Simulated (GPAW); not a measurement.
# KF (Carobbiite) (Fm-3m) in GPAW: settings compared

Aim: see how the results for KF (Carobbiite) move with the level of theory and the settings. Levels: LDA, PBE, PBEsol, r2SCAN. Tasks: band structure, equation of state.

Everything below comes from runs of GPAW 26.7.0. Logs are shortened: lines on timing, memory, paths and dates and some standing lists are left out, and cuts for length are marked. The log counts tension as positive stress, the text compression.

### Step 1. The crystal as given

The structure is cubic, space group Fm-3m (No. 225). The conventional cell has a = 5.344 Å, b = 5.344 Å, c = 5.344 Å, α = 90.00°, β = 90.00°, γ = 90.00°. Around K (site symmetry m-3m) lie 6 F at 2.67 Å. F (site symmetry m-3m) is surrounded by 6 K at 2.67 Å.

### Step 2. Band structure, LDA

The input, run.py:

```python
from ase import Atoms
from ase.dft.bandgap import bandgap
from ase.io import write
from ase.units import GPa
from gpaw import GPAW, PW

atoms = Atoms(['K', 'F'],
              cell=[[0.0, 2.67185, 2.67185],
                    [2.67185, 0.0, 2.67185],
                    [2.67185, 2.67185, 0.0]],
              scaled_positions=[[0.0, 0.0, 0.0],
                                [0.5, 0.5, 0.5]],
              pbc=True)

calc = GPAW(mode=PW(800),
            xc='LDA',
            kpts={'size': (9, 9, 9), 'gamma': True},
            occupations={'name': 'fermi-dirac', 'width': 0.05},
            nbands=16,
            convergence={'density': 1e-05, 'energy': 1e-05},
            maxiter=150,
            txt='gpaw.txt')
atoms.calc = calc
energy = atoms.get_potential_energy()
forces = atoms.get_forces()
stress = atoms.get_stress()
calc.write('gs.gpw')
write('result.traj', atoms)
print(f'Energy: {energy:.6f} eV')
print('Forces (eV/A):')
print(forces.round(4))
print('Stress (GPa):', (stress / GPa).round(3))
print('Fermi level:', round(calc.get_fermi_level(), 4), 'eV')
print(f'Gap: {bandgap(calc)[0]:.4f} eV, direct: {bandgap(calc, direct=True)[0]:.4f} eV')

path = atoms.cell.bandpath('GXWKGLUWLK,UX', npoints=80, eps=1e-4)
bs_calc = calc.fixed_density(kpts=path, symmetry='off', nbands=26,
                             convergence={'bands': 'CBM+6.0', 'eigenstates': 1e-6}, txt='bands.txt')
bs = bs_calc.band_structure()
bs.write('bs.json')
print(f'Gap on the path: {bandgap(bs_calc)[0]:.4f} eV')
```

Potentials or basis: the program's PAW data sets (release 1.2.1) made for this functional, pw.

Command:

```console
OMP_NUM_THREADS=1 python run.py
```

gpaw.txt:

```text
__  _  _
 | _ |_)|_||  |
 |__||  | ||/\| - 26.7.0

Input parameters:
  mode=PW(ecut=800.0),
  convergence={'density': 1e-05, 'energy': 1e-05},
  kpts=MonkhorstPack(size=(9, 9, 9), gamma=True),
  maxiter=150,
  nbands=16,
  occupations=Occupations(name='fermi-dirac', width=0.05),
  xc=XC(name='LDA')

Diagonalizing LCAO Hamiltonian
Converting LCAO to pw mode

               F

       K

Atoms  # Å, Bohr magnetons
|   | symbol |        x |        y |        z |    initial magnetic moments |
|---|--------|----------|----------|----------|-----------------------------|
| 0 |      K | 0.000000 | 0.000000 | 0.000000 | ( 0.0000,  0.0000,  0.0000) |
| 1 |      F | 2.671850 | 2.671850 | 2.671850 | ( 0.0000,  0.0000,  0.0000) |

Unit cell  # Å
| periodic |        x |        y |        z |  lengths |    angles |
|----------|----------|----------|----------|----------|-----------|
|      yes | 0.000000 | 2.671850 | 2.671850 | 3.778567 | 60.000000 |
|      yes | 2.671850 | 0.000000 | 2.671850 | 3.778567 | 60.000000 |
|      yes | 2.671850 | 2.671850 | 0.000000 | 3.778567 | 60.000000 |

Number of symmetries: 48
Symmetry operations  # r_c * U_cc + t_c -> r_c
|    | kind |            matrix            |
|----|------|------------------------------|
|  0 |  σ   |  1, 0, 0,  1, 0,-1,  1,-1, 0 |
|  1 |  C2  |  1, 0, 0,  1,-1, 0,  1, 0,-1 |
|  2 |  E   |  1, 0, 0,  0, 1, 0,  0, 0, 1 |
|  3 |  σ   |  1, 0, 0,  0, 0, 1,  0, 1, 0 |
|  4 |  C4  |  1, 0,-1,  1, 0, 0,  1,-1, 0 |
|  5 |  S6  |  1, 0,-1,  1,-1, 0,  1, 0, 0 |
|  6 |  σ   |  1, 0,-1,  0, 1,-1,  0, 0,-1 |
|  7 |  C3  |  1, 0,-1,  0, 0,-1,  0, 1,-1 |
|  8 |  S6  |  1,-1, 0,  1, 0, 0,  1, 0,-1 |
|  9 |  C4  |  1,-1, 0,  1, 0,-1,  1, 0, 0 |
| 10 |  C3  |  1,-1, 0,  0,-1, 1,  0,-1, 0 |
| 11 |  σ   |  1,-1, 0,  0,-1, 0,  0,-1, 1 |
| 12 |  σ   |  0, 1, 0,  1, 0, 0,  0, 0, 1 |
| 13 |  C4  |  0, 1, 0,  0, 1,-1, -1, 1, 0 |
| 14 |  C3  |  0, 1, 0,  0, 0, 1,  1, 0, 0 |
| 15 |  S6  |  0, 1, 0, -1, 1, 0,  0, 1,-1 |
| 16 |  C2  |  0, 1,-1,  1, 0,-1,  0, 0,-1 |
| 17 |  σ   |  0, 1,-1,  0, 1, 0, -1, 1, 0 |
| 18 |  S4  |  0, 1,-1,  0, 0,-1,  1, 0,-1 |
| 19 |  C4  |  0, 1,-1, -1, 1, 0,  0, 1, 0 |
| 20 |  C3  |  0, 0, 1,  1, 0, 0,  0, 1, 0 |
| 21 |  σ   |  0, 0, 1,  0, 1, 0,  1, 0, 0 |
| 22 |  S6  |  0, 0, 1,  0,-1, 1, -1, 0, 1 |
| 23 |  C4  |  0, 0, 1, -1, 0, 1,  0,-1, 1 |
| 24 |  S4  |  0, 0,-1,  1, 0,-1,  0, 1,-1 |
| 25 |  C3  |  0, 0,-1,  0, 1,-1,  1, 0,-1 |
| 26 |  C2  |  0, 0,-1,  0,-1, 0, -1, 0, 0 |
| 27 |  S6  |  0, 0,-1, -1, 0, 0,  0,-1, 0 |
| 28 |  S4  |  0,-1, 1,  1,-1, 0,  0,-1, 0 |
| 29 |  C4  |  0,-1, 1,  0, 0, 1, -1, 0, 1 |
| 30 |  C2  |  0,-1, 1,  0,-1, 0,  1,-1, 0 |
| 31 |  σ   |  0,-1, 1, -1, 0, 1,  0, 0, 1 |
| 32 |  C3  |  0,-1, 0,  1,-1, 0,  0,-1, 1 |
| 33 |  S6  |  0,-1, 0,  0, 0,-1, -1, 0, 0 |
| 34 |  S4  |  0,-1, 0,  0,-1, 1,  1,-1, 0 |
| 35 |  C2  |  0,-1, 0, -1, 0, 0,  0, 0,-1 |
| 36 |  C2  | -1, 1, 0,  0, 1, 0,  0, 1,-1 |
| 37 |  S6  | -1, 1, 0,  0, 1,-1,  0, 1, 0 |
| 38 |  S4  | -1, 1, 0, -1, 0, 1, -1, 0, 0 |
| 39 |  C3  | -1, 1, 0, -1, 0, 0, -1, 0, 1 |
| 40 |  S6  | -1, 0, 1,  0, 0, 1,  0,-1, 1 |
| 41 |  C2  | -1, 0, 1,  0,-1, 1,  0, 0, 1 |
| 42 |  C3  | -1, 0, 1, -1, 1, 0, -1, 0, 0 |
| 43 |  S4  | -1, 0, 1, -1, 0, 0, -1, 1, 0 |
| 44 |  C2  | -1, 0, 0,  0, 0,-1,  0,-1, 0 |
| 45 |  i   | -1, 0, 0,  0,-1, 0,  0, 0,-1 |
| 46 |  σ   | -1, 0, 0, -1, 1, 0, -1, 0, 1 |
| 47 |  C2  | -1, 0, 0, -1, 0, 1, -1, 1, 0 |

BZ-sampling:
  Number of BZ points: 729
  Number of IBZ points: 35

  Monkhorst-Pack size: [9, 9, 9]
  Monkhorst-Pack shift: [0, 0, 0]

K-points  # in reciprocal-cell coordinates
|     |                                coordinates |     weight |
|-----|--------------------------------------------|------------|
|   0 | (  0.00000000,   0.00000000,   0.00000000) | 0.00137174 |
|   1 | (  0.11111111,   0.11111111,   0.00000000) | 0.00823045 |
|   2 | (  0.11111111,   0.11111111,   0.11111111) | 0.01097394 |
|   3 | (  0.22222222,   0.11111111,   0.11111111) | 0.01646091 |
|   4 | (  0.22222222,   0.22222222,   0.00000000) | 0.00823045 |
|   5 | (  0.22222222,   0.22222222,   0.11111111) | 0.03292181 |
|   6 | (  0.22222222,   0.22222222,   0.22222222) | 0.01097394 |
|   7 | (  0.33333333,   0.22222222,   0.11111111) | 0.03292181 |
|   8 | (  0.33333333,   0.22222222,   0.22222222) | 0.03292181 |
|   9 | (  0.33333333,   0.33333333,  -0.33333333) | 0.01646091 |
| ... |                                            |            |
|  34 | (  0.44444444,   0.44444444,   0.44444444) | 0.01097394 |

Plane wave coefficients: 1980
Cutoff: 800.0 eV

Spin-components: 1 (collinear spins)
Bands:           16
Projectors:      10
Spin-degeneracy: 2
Datatype:        complex128

Parallelization:
  kpt:    1
  domain: 1
  band:   1

Density:
  Valence electrons: 16.0
  Components: 1
  Grid points: [25 25 25]
  Charge: 0.0  # |e|

Potential:
  Grid points: [25 25 25]

species:
  K:
    name:    Potassium
    Z:       19.0
    valence: 9
    core:    10
    charge:  0.0  # [|e|]
    compensation charges:
      type: gauss
      rc: 0.35  # [Å]
      lmax: 2
    cutoffs:
      filter: 1.91  # [Å]
      core: 1.27  # [Å]
    projectors
    | kind |    occ | energy [eV] | rcut [Å] |
    |------|--------|-------------|----------|
    |   3s |  2.000 |     -35.177 |    1.122 |
    |   4s |  1.000 |      -2.428 |    1.122 |
    |   3p |  6.000 |     -18.839 |    1.106 |
    |    p |        |       8.373 |    1.106 |
    |    d |        |       0.000 |    0.937 |

    Using partial waves for K as LCAO basis

  F:
    name:    Fluorine
    Z:       9.0
    valence: 7
    core:    2
    charge:  0.0  # [|e|]
    compensation charges:
      type: gauss
      rc: 0.20  # [Å]
      lmax: 2
    cutoffs:
      filter: 1.14  # [Å]
      core: 0.74  # [Å]
    projectors
    | kind |    occ | energy [eV] | rcut [Å] |
    |------|--------|-------------|----------|
    |   2s |  2.000 |     -29.647 |    0.635 |
    |   2p |  5.000 |     -11.293 |    0.635 |
    |    s |        |      -2.435 |    0.635 |
    |    p |        |      15.918 |    0.635 |
    |    d |        |       0.000 |    0.635 |

    Using partial waves for F as LCAO basis

Reference energy: -19039.628778  # eV

eigensolver:
  PPCG
  Converge bands: occupied
  niter=2

density mixing:
  MSR1-Mixer
  Pratt-step length: 0.05
  Maximum mixing coefficient: 0.75
  Old densities: 10
  SVD Regularization: 0.005
  Good broyden scale: 1.0
  Trust region scale: 1.0
  Backstep threshold: 4.0
  History deletion threshold: 6.0
  Fourier metric: weight=20.0, sigma=0.015

occupation numbers:
  Fermi-Dirac:
    width: 0.0500  # eV

poisson solver:
  ecut: 6400.0  # eV

xc functional:
  name: None

convergence criteria:
- Maximum integral of absolute [dens]ity change: 1e-05 electrons / valence electron
- Maximum [total energy] change in last 3 cyles: 1e-05 eV / valence electron
- Maximum integral of absolute [eigenst]ate change: 4e-08 eV^2 / valence electron
maximum number of iterations: 150

SCF iterations
|iter     | |      energy | eigst |  dens |
|---------|-|-------------|-------|-------|
|iter:   1| |   -9.923764 | -0.17 |       |
|iter:   2| |   -9.753871 | -2.44 | -1.18 |
|iter:   3| |   -9.248316 | -0.81 | -1.23 |
|iter:   4| |   -9.229037 | -2.32 | -1.54 |
|iter:   5| |   -9.225516 | -3.27 | -1.83 |
|iter:   6| |   -9.225570 | -4.59 | -2.51 |
|iter:   7| |   -9.225581c| -5.52 | -3.18 |
|iter:   8| |   -9.225582c| -7.68c| -3.70 |
|iter:   9| |   -9.225582c| -8.27c| -5.10c|

Converged in 9 steps
Energy contributions relative to reference atoms: (reference = -19039.628778)

Energy contributions:
  Kinetic:           3.278492
  Coulomb:          -2.379777
  Zero:             -0.606122
  External:          0.000000
  Xc:               -9.518174
  Entropy:          -0.000000
  Spinorbit:         0.000000
  ----------------------------
  Free energy:      -9.225582
  Extrapolated:     -9.225582

dipole moment: (-19.409579, -19.409579, -19.409579)  # |e|*Ang

Fermi level: 1.029
Eigenvalues  # (at kpt = [0.000, 0.000, 0.000])
| band index |      eig [eV] | occ [0-2] |
|------------|---------------|-----------|
|          0 |       -26.441 |     2.000 |
|          1 |       -19.055 |     2.000 |
|          2 |        -9.913 |     2.000 |
|          3 |        -9.913 |     2.000 |
|          4 |        -9.913 |     2.000 |
|          5 |        -0.799 |     2.000 |
[... 8 lines left out ...]
|         14 |        15.536 |     0.000 |
|         15 |        23.184 |     0.000 |

Gap: 5.801 eV
Transition (v -> c):
  (s=0, k=0, n=7, [0.00, 0.00, 0.00]) -> (s=0, k=0, n=8, [0.00, 0.00, 0.00])
No difference between direct/indirect transitions

Forces  # eV/Ang
|       x |        y |        z |
|---------|----------|----------|
| 0.00000 |  0.00000 | -0.00000 |  # K    0
| 0.00000 | -0.00000 | -0.00000 |  # F    1

Stress tensor  # eV/Ang^3
|         x |         y |         z |
|-----------|-----------|-----------|
|  0.027089 |  0.000000 | -0.000000 |
|  0.000000 |  0.027089 | -0.000000 |
| -0.000000 | -0.000000 |  0.027089 |

# Writing to gs.gpw (mode='')
```

Wall time 44 s (1 thread of Arm Neoverse V2, shared host); peak memory 0.28 GiB.

What came out:

```yaml
Free_energy: -9.2256 eV
Pressure: -4.3 GPa
Band_gap_on_the_k_mesh: 5.80 eV, direct
Band_gap_along_the_path: 5.80 eV, direct
```

Levels at the corners of the path, in eV from the valence-band top:
| point | band 4 | band 5 | band 6 | band 7 | band 8 | band 9 | band 10 | band 11 | band 12 |
| --- | --- | --- | --- | --- | --- | --- | --- | --- | --- |
| Γ | -9.11 | -9.11 | 0.00 | 0.00 | 0.00 | 5.80 | 10.50 | 10.50 | 10.50 |
| X | -9.34 | -9.34 | -0.22 | -0.06 | -0.06 | 7.92 | 10.11 | 11.38 | 13.43 |
| W | -9.53 | -9.21 | -0.42 | -0.17 | -0.17 | 9.45 | 9.45 | 11.03 | 13.18 |
| K | -9.36 | -9.27 | -0.35 | -0.20 | -0.20 | 8.67 | 10.40 | 10.89 | 13.41 |
| Γ | -9.11 | -9.11 | 0.00 | 0.00 | 0.00 | 5.80 | 10.50 | 10.50 | 10.50 |
| L | -9.15 | -9.15 | -0.84 | -0.36 | -0.36 | 8.80 | 10.20 | 11.91 | 11.91 |
| U | -9.36 | -9.27 | -0.35 | -0.20 | -0.20 | 8.67 | 10.40 | 10.89 | 13.41 |
| W | -9.53 | -9.21 | -0.42 | -0.17 | -0.17 | 9.45 | 9.45 | 11.03 | 13.18 |
| L | -9.15 | -9.15 | -0.84 | -0.36 | -0.36 | 8.80 | 10.20 | 11.91 | 11.91 |
| K | -9.36 | -9.27 | -0.35 | -0.20 | -0.20 | 8.67 | 10.40 | 10.89 | 13.41 |
| U | -9.36 | -9.27 | -0.35 | -0.20 | -0.20 | 8.67 | 10.40 | 10.89 | 13.41 |
| X | -9.34 | -9.34 | -0.22 | -0.06 | -0.06 | 7.92 | 10.11 | 11.38 | 13.43 |

A hybrid or GW would open this gap; LDA tends to underestimate it.

### Step 3. Equation of state, LDA

The input, run.py:

```python
from ase import Atoms
from ase.eos import EquationOfState
from ase.io import Trajectory
from ase.units import GPa
from gpaw import GPAW, PW

atoms = Atoms(['K', 'F'],
              cell=[[0.0, 2.67185, 2.67185],
                    [2.67185, 0.0, 2.67185],
                    [2.67185, 2.67185, 0.0]],
              scaled_positions=[[0.0, 0.0, 0.0],
                                [0.5, 0.5, 0.5]],
              pbc=True)

traj = Trajectory('eos.traj', 'w')
volumes, energies = [], []
for x in [0.94, 0.96, 0.98, 1.0, 1.02, 1.04, 1.06]:
    a = atoms.copy()
    a.set_cell(atoms.cell * x**(1 / 3), scale_atoms=True)
    calc = GPAW(mode=PW(800),
                xc='LDA',
                kpts={'size': (9, 9, 9), 'gamma': True},
                occupations={'name': 'fermi-dirac', 'width': 0.05},
                nbands=16,
                convergence={'density': 1e-05, 'energy': 1e-05},
                maxiter=150,
                txt=f'eos-{x:.2f}.txt')
    a.calc = calc
    energies.append(a.get_potential_energy(force_consistent=True))
    volumes.append(a.get_volume())
    p = -a.get_stress()[:3].mean() / GPa
    calc.write(f'eos-{x:.2f}.gpw')
    traj.write(a)
    print(f'{x:.2f} {volumes[-1]:10.4f} A^3 {energies[-1]:14.6f} eV {p:9.3f} GPa', flush=True)

v0, e0, B = EquationOfState(volumes, energies, eos='birchmurnaghan').fit()
print(f'V0 = {v0:.4f} A^3, E0 = {e0:.6f} eV, B0 = {B / GPa:.2f} GPa')
```

Potentials or basis: the program's PAW data sets (release 1.2.1) made for this functional, pw.

Command:

```console
OMP_NUM_THREADS=1 python run.py
```

Run time: 1.8 min. Hardware: 1 thread of Arm Neoverse V2, shared host; peak memory 0.26 GiB.

The run converged. Its results:

```
Equilibrium volume : 17.18 Å³/atom (rough: see the caveat)
Bulk modulus       : 42 GPa (rough)
```

Energy against volume, from the lowest point:
```csv
volume (Å³/atom),energy (meV/atom)
17.929,0.00
18.311,4.72
18.692,10.96
19.074,18.54
19.455,27.41
19.837,37.23
20.218,48.05
```

Caveat: the minimum lies near or beyond the end of the volumes run.

### Step 4. Band structure, PBE

The input, run.py:

```python
from ase import Atoms
from ase.dft.bandgap import bandgap
from ase.io import write
from ase.units import GPa
from gpaw import GPAW, PW

atoms = Atoms(['K', 'F'],
              cell=[[0.0, 2.67185, 2.67185],
                    [2.67185, 0.0, 2.67185],
                    [2.67185, 2.67185, 0.0]],
              scaled_positions=[[0.0, 0.0, 0.0],
                                [0.5, 0.5, 0.5]],
              pbc=True)

calc = GPAW(mode=PW(800),
            xc='PBE',
            kpts={'size': (9, 9, 9), 'gamma': True},
            occupations={'name': 'fermi-dirac', 'width': 0.05},
            nbands=16,
            convergence={'density': 1e-05, 'energy': 1e-05},
            maxiter=150,
            txt='gpaw.txt')
atoms.calc = calc
energy = atoms.get_potential_energy()
forces = atoms.get_forces()
stress = atoms.get_stress()
calc.write('gs.gpw')
write('result.traj', atoms)
print(f'Energy: {energy:.6f} eV')
print('Forces (eV/A):')
print(forces.round(4))
print('Stress (GPa):', (stress / GPa).round(3))
print('Fermi level:', round(calc.get_fermi_level(), 4), 'eV')
print(f'Gap: {bandgap(calc)[0]:.4f} eV, direct: {bandgap(calc, direct=True)[0]:.4f} eV')

path = atoms.cell.bandpath('GXWKGLUWLK,UX', npoints=80, eps=1e-4)
bs_calc = calc.fixed_density(kpts=path, symmetry='off', nbands=26,
                             convergence={'bands': 'CBM+6.0', 'eigenstates': 1e-6}, txt='bands.txt')
bs = bs_calc.band_structure()
bs.write('bs.json')
print(f'Gap on the path: {bandgap(bs_calc)[0]:.4f} eV')
```

Potentials or basis: GPAW PAW data sets (gpaw-data 1.2.1), pw.

Command:

```console
OMP_NUM_THREADS=1 python run.py
```

Wall time 45 s (1 thread of Arm Neoverse V2, shared host); peak memory 0.28 GiB.

Results (log left out):

```
Free energy             : -8.4396 eV
Pressure                : 0.6 GPa
Band gap on the k mesh  : 6.18 eV, direct
Band gap along the path : 6.18 eV, direct
```

Levels at the corners of the path, in eV from the valence-band top:
```tsv
point	band 6	band 7	band 8	band 9	band 10	band 11
Γ	0.00	0.00	0.00	6.18	10.65	10.65
X	-0.21	-0.06	-0.06	8.21	10.29	11.80
W	-0.40	-0.17	-0.17	9.73	9.73	11.16
K	-0.34	-0.20	-0.20	8.95	10.71	11.04
Γ	0.00	0.00	0.00	6.18	10.65	10.65
L	-0.79	-0.35	-0.35	9.08	10.59	12.00
U	-0.34	-0.20	-0.20	8.95	10.71	11.04
W	-0.40	-0.17	-0.17	9.73	9.73	11.16
L	-0.79	-0.35	-0.35	9.08	10.59	12.00
K	-0.34	-0.20	-0.20	8.95	10.71	11.04
U	-0.34	-0.20	-0.20	8.95	10.71	11.04
X	-0.21	-0.06	-0.06	8.21	10.29	11.80
```

(Part 1 of 2 ends here.)
